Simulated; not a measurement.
## Calculated quadrupolar parameters for Yb₄Cl₆O

The cell is a COD entry, ions relaxed with PBE at fixed cell.

```cif
data_Yb4Cl6O
_symmetry_space_group_name_H-M 'P6_3mc'
_symmetry_Int_Tables_number 186
_cell_length_a 9.1460
_cell_length_b 9.1460
_cell_length_c 6.8940
_cell_angle_alpha 90.000
_cell_angle_beta 90.000
_cell_angle_gamma 120.000
loop_
_atom_site_label
_atom_site_type_symbol
_atom_site_symmetry_multiplicity
_atom_site_Wyckoff_symbol
_atom_site_fract_x
_atom_site_fract_y
_atom_site_fract_z
Yb1 Yb 2 b 0.3333 0.6667 0.4338
Yb3 Yb 6 c 0.1981 0.8019 0.0006
Cl9 Cl 6 c 0.4634 0.5366 0.7131
Cl15 Cl 6 c 0.1391 0.8609 0.3858
O O 2 b 0.3333 0.6667 0.1091
```

One atom of each set is listed.

The numbers come from a DFT calculation (PBE, plane waves and PAW, scalar-relativistic, 420 eV cutoff, Γ-centred 3×3×3 k-points, Fermi–Dirac smearing 0.02 eV).

C_Q = eQV_zz/h, which is 24.18 MHz for Q = 1 b and V_zz = 10²¹ V/m²; η = (V_xx − V_yy)/V_zz.

¹⁷³Yb: I = 5/2, Q = 2800 mb; Cl-37: I = 3/2, Q = -63.93 mb; ¹⁷O: I = 5/2, Q = -25.58 mb. Quadrupole moments are those of Pyykkö's year-2017 table.

Q: Give the quadrupolar parameters of the distinct sites.

A: 

```tsv
site	atoms	first shell	V_zz (10²¹ V/m²)	η	C_Q (MHz)
Yb1	2	1 O at 2.24 Å, 6 Cl at 2.82–3.09 Å	-30.1	0.00	-2040
Yb3	6	1 O at 2.27 Å, 7 Cl at 2.82–3.19 Å	-21.5	0.29	-1452
Cl9	6	6 Yb at 2.82–3.56 Å	2.55	0.01	-3.95
Cl15	6	4 Yb at 2.82–3.09 Å	-2.22	0.03	3.43
O	2	4 Yb at 2.24–2.27 Å	0.16	0.00	-0.097
```

An axis of threefold or higher order runs through Yb1 and O, so V_zz lies along it and η is zero. At Yb3 V_zz points along its shortest bond, to O (within 4°).

Without spin–orbit coupling the gradients at and beside Yb can be off by some per cent, at some sites by more. With a gap of 0.5 eV on this mesh, small gradients can still move by 0.1 × 10²¹ V/m² or more as the k-mesh gets denser.

Run time: the run behind this (22 atoms in its input) took 2.6 min (wall time) on one thread of Intel Xeon 6975P-C (Granite Rapids). Launch command: `dft run input.yaml --threads 1 --pin off --max-ram 3072MiB --backend cpu --events-out ev --progress --plain --runs-dir out`. The host was shared, and the program was a development build.
